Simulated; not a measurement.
LaSe:

```xyz
2
Lattice="0.0000 3.0300 3.0300 3.0300 0.0000 3.0300 3.0300 3.0300 0.0000" Properties=species:S:1:pos:R:3 pbc="T T T"
La    0.0000    0.0000    0.0000
Se    3.0300    3.0300    3.0300
```

Program: an electronic-structure code. Alike in all runs: potentials or basis built-in PAW; cell as given; k mesh 8 × 8 × 8; smearing fermi-dirac 0.05 eV. Hardware: 2 threads of Arm Neoverse V1, with other jobs on the host.

Q: Order these runs on this cell by their wall time, lowest first.
A. task density of states; level PBEsol; spin off; cutoff (eV) 420
B. task band structure; level r2SCAN+U; spin off; U La f U = 7 eV; cutoff (eV) 500; points for each segment of the path 14; hubbard projectors ortho-atomic (the default); double counting fll (the default)
C. task band structure; level PBE; spin SOC, no magnetisation; cutoff (eV) 420; points for each segment of the path 14

A: A (1.9 s), B (7.3 s), C (26 s).

Caveats: the magnetic or orbital state may not be the lowest (some runs); spin-orbit coupling is left out, which moves the levels of the heavy elements (some runs); U without spin polarisation on a metal has little footing (some runs).
